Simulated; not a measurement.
The cell is the one relaxed in the Materials Project (mp-957), not relaxed further here; entries there can be hypothetical.

Input and log of a run on HgSe: DFT, PBEsol, all-electron LAPW, scalar-relativistic.

```yaml
crystal:
  lattice:
    - [0.0, 2.904612, 2.904612]
    - [2.904612, 0.0, 2.904612]
    - [2.904612, 2.904612, 0.0]
  atoms:
    - { symbol: Hg, position: [0.0, 0.0, 0.0] }
    - { symbol: Se, position: [0.5, 0.5, 0.5] }
kpoints:
  mp_grid: { grid: [10, 10, 10] }
  band_path:
    path:
      - [0.0, 0.0, 0.0]
      - [0.5, 0.0, 0.5]
      - [0.625, 0.25, 0.625]
      - [0.375, 0.375, 0.75]
      - [0.0, 0.0, 0.0]
      - [0.5, 0.5, 0.5]
      - [0.5, 0.25, 0.75]
      - [0.5, 0.0, 0.5]
    npoints: 8
scf:
  occupations: { method: fermi_dirac, width: 0.03 }
hamiltonian:
  xc: pbesol
  pseudopotentials: { kind: all_electron, lapw: { basis_error: 0.00025 } }
output:
  forces: true
  stress: true
  eigenvalues: true
  populations: true
  dos: { projected: true, de: 0.2, e_range: [-14, 8] }
```

The log:

```
Hg: projections on atomic orbitals take those of the free atom 1s2 2s2 2p6 3s2 3p6 3d10 4s2 4p6 4d10 4f14 5s2 5p6 5d10 6s2, of charge +0.00 (hamiltonian.pseudopotentials.projection_atoms)
Se: projections on atomic orbitals take those of the free atom 1s2 2s2 2p6 3s2 3p6 3d10 4s2 4p4, of charge +0.00 (hamiltonian.pseudopotentials.projection_atoms)
LAPW: plane waves up to 8.140 Å⁻¹, error target 2.5e-4 eV per atom; small_component_spin mean_spin; Se in spheres of 1.382 Å, 24 of its electrons in bands, Dirac shells []; Hg in spheres of 1.523 Å, 44 of its electrons in bands, Dirac shells []
Engine: dft
Pseudopotentials: kind: all_electron
Pseudopotential: Hg, LAPW, valence charge 44, Koelling and Harmon's equation, gaussian nucleus
Pseudopotential: Se, LAPW, valence charge 24, Koelling and Harmon's equation, gaussian nucleus
Functional definition: PBEsol
  exchange = pbesol_x
  correlation = pbesol_c
Crystal: 2 atoms, lattice volume = 49.011 Å³
Basis set: ecut = 252.45867542665383 eV, 459 PW (Γ), exchange–correlation at level 2
Bands: 41, of which v1, the nominal top of the filled ones, is band 34 counted from 1 (33 counted from 0)
Symmetry: 48 space group operations
Space group: Fm-3m (ITA 225), of the structure as read, at distance tolerance 3.7e-5 Å
k-points: 47 of 1000
Non-local potential: Hg, projectors of the file, none
Non-local potential: Se, projectors of the file, none
Initial density: superposition of atomic densities (chi_scale 0.1, normalization cell, long waves kept (reshape's long-wave potential 0.00 eV rms))
Initial wavefunctions: plane waves of lowest kinetic energy (no species holds an atomic orbital)
Functional: x = pbesol(κ = 0.804, μ = 0.12345679012345678), c = pbesol(β = 0.046)
iter 1 solved again at ethr=9.22e-4 eV; its pass at ethr=1.00e-1 eV (dr2=6.27e-1 eV) is discarded
SCF iter   1: F=—  HF=-599765.723437 eV  |F-HF|=—  |Δ(HF+E_count)|=         —  Δρ=2.47e-2  dr2=6.27e-1  ethr=9.22e-4  ⟨swp⟩=2.1  Hψ=11521  notcnv=0
preconditioner: auto → LDOS  [metal: Δε(μ)=0.004 eV  Ē_g=13.269 eV  σ=0.030 eV  W_gap=0.04  n_scr=14 (ndim 8)  ℏωp=22.5 eV  f_vac=0.205  D(μ)=1.54/eV (n_scr^D=14)  β→1.0]
SCF iter   2: F=—  HF=-599765.454791 eV  |F-HF|=—  |Δ(HF+E_count)|=   2.69e-1  Δρ=8.07e-3  dr2=6.56e-2  ethr=9.22e-4  ⟨swp⟩=2.0  Hψ=5689  notcnv=0
iter 3 solved again at ethr=1.01e-6 eV; its pass at ethr=9.65e-5 eV (dr2=6.87e-4 eV) is discarded
SCF iter   3: F=—  HF=-599765.416965 eV  |F-HF|=—  |Δ(HF+E_count)|=   3.78e-2  Δρ=8.76e-4  dr2=6.86e-4  ethr=1.01e-6  ⟨swp⟩=2.0  Hψ=9880  notcnv=0
SCF iter   4: F=—  HF=-599765.416331 eV  |F-HF|=—  |Δ(HF+E_count)|=   6.34e-4  Δρ=1.74e-4  dr2=1.83e-5  ethr=1.01e-6  ⟨swp⟩=2.0  Hψ=5603  notcnv=0
SCF iter   5: F=—  HF=-599765.415679 eV  |F-HF|=—  |Δ(HF+E_count)|=   6.52e-4  Δρ=6.35e-5  dr2=2.26e-6  ethr=2.70e-8  ⟨swp⟩=2.3  Hψ=5621  notcnv=0
SCF iter   6: F=—  HF=-599765.415651 eV  |F-HF|=—  |Δ(HF+E_count)|=   2.88e-5  Δρ=2.85e-5  dr2=2.89e-7  ethr=3.32e-9  ⟨swp⟩=2.1  Hψ=5612  notcnv=0
SCF iter   7: F=—  HF=-599765.415650 eV  |F-HF|=—  |Δ(HF+E_count)|=   4.13e-7  Δρ=5.83e-6  dr2=9.43e-9  ethr=4.25e-10  ⟨swp⟩=2.9  Hψ=5696  notcnv=0
SCF iter   8: F=-599765.415650 eV  HF=-599765.415650 eV  |F-HF|=1.51e-9  |Δ(HF+E_count)|=   6.59e-8  Δρ=1.44e-6  dr2=8.85e-10  ethr=1.39e-11  ⟨swp⟩=3.0  Hψ=5745  notcnv=0
SCF 1 converged in 8 iterations: F = -599765.415650 eV  dr2 = 8.85e-10
NSCF: frozen V_eff on 57 k-points
SCF converged after 8 iterations
Free energy (F): -599765.415650 eV
Harris-Foulkes:  -599765.415650 eV  (|F-HF|=1.51e-9)
Internal energy: -599765.413308 eV  (E = F + TS)
E sigma→0 (E₀):  -599765.414479 eV
Entropy (-TS):   -0.002342 eV (-1.171 meV/atom)
Fermi energy:    12.338530 eV
--- Per-component energies (eV) ---
  E_band       = -6372.860324
  E_kinetic    = 678140.756758
  E_xc         = -12337.891051
  E_electrostatic = -1265568.279015  (all electrons and nuclei)
  E_smearing   = -0.002342  (= −TS)
  E_closure    = 0.000000  (closes the sum)
  E_atoms      = -599760.826423  (free atoms, spherical and without spin; not in F)
  Σ components = -599765.415650   (vs F -599765.415650, Δ=0.00e0)
  Basis errors (estimates in eV, not in F): energy 8.9e-5 per atom: plane waves 8.5e-5 (4.6e-5 summed), levels above the bands 1.2e-143, relativity 3.6e-9, radial functions 4.3e-6, core shells 8.5e-10; eigenvalues (radial functions only) 1.8e-6; not estimated: angular momenta, meshes, grids; target (lapw.basis_error) 2.5e-4; muffin-tin radii Se 1.382 Å, Hg 1.523 Å
--- Forces (eV/Å), atoms counted from 1 ---
  atom   1  Hg     0.00000000    -0.00000000     0.00000000
  atom   2  Se     0.00000000    -0.00000000    -0.00000000
  max |Σ_I F_I| component: 2.33e-30 eV/Å
--- Stress (GPa, compression-positive) ---
       -4.457449      -0.000000       0.000000
       -0.000000      -4.457449      -0.000000
        0.000000      -0.000000      -4.457449
  P = ⅓ Tr σ = -4.4574 GPa (-44.574 kbar)
--- Band table (eV; the first three rows and the last of 47) ---
  k-point 0: bands = ["-331.9856", "-331.9856", "-331.9856", "-331.9847", "-331.9847", "-194.9794", "-134.6430", "-134.6430", "-134.6430", "-101.9330", "-79.9049", "-79.9043", "-79.9043", "-79.9043", "-79.9038", "-79.9038", "-79.9038", "-50.3345", "-50.3345", "-50.3345", "-35.0685", "-35.0685", "-35.0678", "-35.0678", "-35.0678", "-0.9194", "6.0935", "6.0935", "6.1180", "6.1180", "6.1180", "10.8906", "11.3775", "11.3775", "11.3775", "21.4880", "21.4880", "21.4880", "21.9180", "21.9180", "21.9180"]
  k-point 1: bands = ["-331.9856", "-331.9856", "-331.9856", "-331.9847", "-331.9847", "-194.9794", "-134.6430", "-134.6430", "-134.6430", "-101.9330", "-79.9049", "-79.9043", "-79.9043", "-79.9043", "-79.9038", "-79.9038", "-79.9038", "-50.3345", "-50.3345", "-50.3345", "-35.0685", "-35.0685", "-35.0678", "-35.0678", "-35.0678", "-0.8462", "6.0463", "6.0463", "6.1005", "6.1382", "6.1382", "9.8056", "11.4788", "11.4788", "12.4930", "20.0355", "20.8219", "20.8219", "21.7478", "22.0116", "22.0116"]
  k-point 2: bands = ["-331.9856", "-331.9856", "-331.9856", "-331.9847", "-331.9847", "-194.9794", "-134.6430", "-134.6430", "-134.6430", "-101.9330", "-79.9049", "-79.9043", "-79.9043", "-79.9043", "-79.9038", "-79.9038", "-79.9038", "-50.3348", "-50.3345", "-50.3345", "-35.0684", "-35.0684", "-35.0678", "-35.0677", "-35.0677", "-0.6423", "5.9234", "5.9234", "6.0268", "6.1979", "6.1979", "8.6715", "11.7480", "11.7480", "13.7071", "18.5161", "19.6045", "19.6045", "21.5775", "22.4609", "22.4609"]
  k-point 46: bands = ["-331.9856", "-331.9856", "-331.9856", "-331.9847", "-331.9847", "-194.9794", "-134.6430", "-134.6430", "-134.6430", "-101.9330", "-79.9049", "-79.9043", "-79.9043", "-79.9043", "-79.9038", "-79.9038", "-79.9038", "-50.3351", "-50.3350", "-50.3348", "-35.0685", "-35.0684", "-35.0677", "-35.0677", "-35.0675", "0.0005", "5.8428", "6.0189", "6.1601", "6.4501", "6.7300", "8.6106", "8.9010", "9.4677", "13.8791", "18.4600", "19.1551", "20.0580", "23.5511", "24.6822", "26.8594"]
--- Löwdin populations: 2 sites ---
  site symbol       q [e]
     0     Hg     79.0729
     1     Se     34.7446
  spilling = 0.001601 (of n_electrons = 114.000000)
```

The run behind this (2 atoms in its input) needed 55 s on one thread (processor not recorded). The program was a development build.
